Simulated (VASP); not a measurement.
Runs of VASP 6.6.1 on Li2FeS2. The structure is trigonal, space group P-3m1 (No. 164). Conventional cell: a = 3.806 Å, b = 3.806 Å, c = 6.085 Å, α = 90.00°, β = 90.00°, γ = 120.00°. Fe (site symmetry -3m) has 6 S at 2.59 Å as nearest neighbours. S (site symmetry 3m) is surrounded by 4 Li at 2.35 to 2.54 Å and 3 Fe at 2.59 Å. Around Li (site symmetry 3m) lie 4 S at 2.35 to 2.54 Å. The cell comes from a database or a generator and needn't be the stable form of this composition.

```csv
potentials or basis,gap on the mesh (eV),pressure (GPa),moment (μB),relaxed volume (Å³/atom),largest force (eV/Å)
"VASP PAW PBE potentials, release 64 (Fe, S, Li_sv)",none,0.0,4.00,15.24,0.01
"VASP PAW PBE potentials, release 64 (Fe_pv, S, Li_sv)",none,0.0,4.00,15.24,0.01
"VASP PAW PBE potentials, release 64 (Fe_GW, S_GW, Li_GW)",none,0.0,4.00,(a),-
"VASP PAW PBE potentials, release 64 (Fe, S, Li)",none,0.0,4.00,15.27,0.01
"VASP PAW PBE potentials, release 64 (Fe, S_h, Li_sv)",none,0.0,4.00,15.24,0.01
```

Alike in all rows: task relaxation of cell and atoms; level PBE; spin collinear, ferromagnetic start; cell relaxed; k mesh 6 × 6 × 4; cutoff (eV) 900; smearing fermi-dirac 0.05 eV.

Q: Fill in the values left out.

A: (a) 15.26.

Caveats: a cell with one magnetic atom can't hold antiferromagnetic order, which such compounds often take.

A gap of «none» marks a metal or a gap under the smearing width.

The runs don't all hold the same shells in valence.

Timing: 5 timed runs behind this (PBE cell relaxation; inputs of 5 atoms) needed 6.7 to 9.4 min of wall time each (median 7.4 min), on one MPI rank of AMD EPYC 9R45 (Zen 5). Launch command: `mpirun -np 1 vasp_std > vasp.out`. The hosts were shared, so the times are rough.
